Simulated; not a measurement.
Runs of the program on SiO2. The structure is tetragonal, space group P4_2/mnm (No. 136). The conventional cell has a = 4.233 Å, b = 4.233 Å, c = 2.693 Å, α = 90.00°, β = 90.00°, γ = 90.00°. Si (site symmetry mmm) is surrounded by 6 O at 1.78 to 1.84 Å. O (site symmetry m2m) is surrounded by 3 Si at 1.78 to 1.84 Å. The cell comes from a database or a generator and needn't be the stable form of this composition.

```csv
level,cutoff (eV),gap on the mesh (eV),pressure (GPa),largest force (eV/Å)
LDA,413,(a),-13.9,0.14
r2SCAN,412,5.98,-9.6,(c)
PBEsol,412,5.00,(b),0.05
PBE,412,5.04,-0.1,(d)
```

Alike in all rows: task band structure; potentials or basis all-electron LAPW, scalar-relativistic; no spin polarisation; cell as given; k mesh 6 × 6 × 10; smearing fermi-dirac 0.05 eV; basis error allowed 0.002 eV/atom.

Question: Estimate the missing entries.

Answer: (a) 5.02; (b) -6.7; (c) 0.12; (d) 0.01.

Run times: 4 timed runs behind this (inputs of 6 atoms) needed 14 to 18 s of wall time each, on 4 threads of AMD EPYC 7R43 (Zen 3). The hosts were shared, so the times are rough. The program was a development build.
